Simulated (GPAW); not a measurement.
Crystal: In2Au.

```
Au In
1.0
     0.00000    3.25100    3.25100
     3.25100    0.00000    3.25100
     3.25100    3.25100    0.00000
Au In
1 2
Direct
  0.00000 0.00000 0.00000
  0.75000 0.75000 0.75000
  0.25000 0.25000 0.25000
```

```yaml
Program: GPAW 26.7.0
Task: relaxation of cell and atoms
Functional: PBEsol
Dispersion: D3(BJ)+ATM
Potentials_or_basis: PAW data sets generated in the run's folder for this functional
Cutoff: 600 eV
Basis: pw
k_mesh: 7 × 7 × 7
Occupations: fermi-dirac, width 0.05 eV
Spin: no spin polarisation
```

At the start: pressure -1.5 GPa; volume 22.91 Å³/atom.

Task: Where does the relaxation end?

Result: Over 3 steps the energy falls by 2.4 meV/atom and the volume is 22.41 Å³/atom (-2.2 %); space group Fm-3m (No. 225, to 0.05 Å).

Step by step:
```csv
step,energy change (eV),largest force (eV/Å),pressure (GPa),volume (Å³)
1,0.0000,0.0000,-1.51,68.72
2,-0.0019,0.0000,-1.30,68.51
3,-0.0073,0.0000,0.11,67.22
```

Final structure:
```yaml
crystal:
  lattice:
    - [0.00000, 3.22721, 3.22721]
    - [3.22721, 0.00000, 3.22721]
    - [3.22721, 3.22721, 0.00000]
  atoms:
    - { symbol: Au, position: [0.00000, 0.00000, 0.00000] }
    - { symbol: In, position: [0.75000, 0.75000, 0.75000] }
    - { symbol: In, position: [0.25000, 0.25000, 0.25000] }
```

Caveat: with these Cu and Au data sets, volumes or pressures lay over 1.5 % or 2 GPa off other programs in two to four cells of ten; the real-space grid changes only in steps as the cell moves; pairwise dispersion overbinds metals, which lowers pressure and volume.

Time and hardware: the GPAW run behind this (3 atoms in its input) needed 1.9 min on one thread of Intel Xeon Platinum 8488C (Sapphire Rapids). The host was shared, so the time is rough.
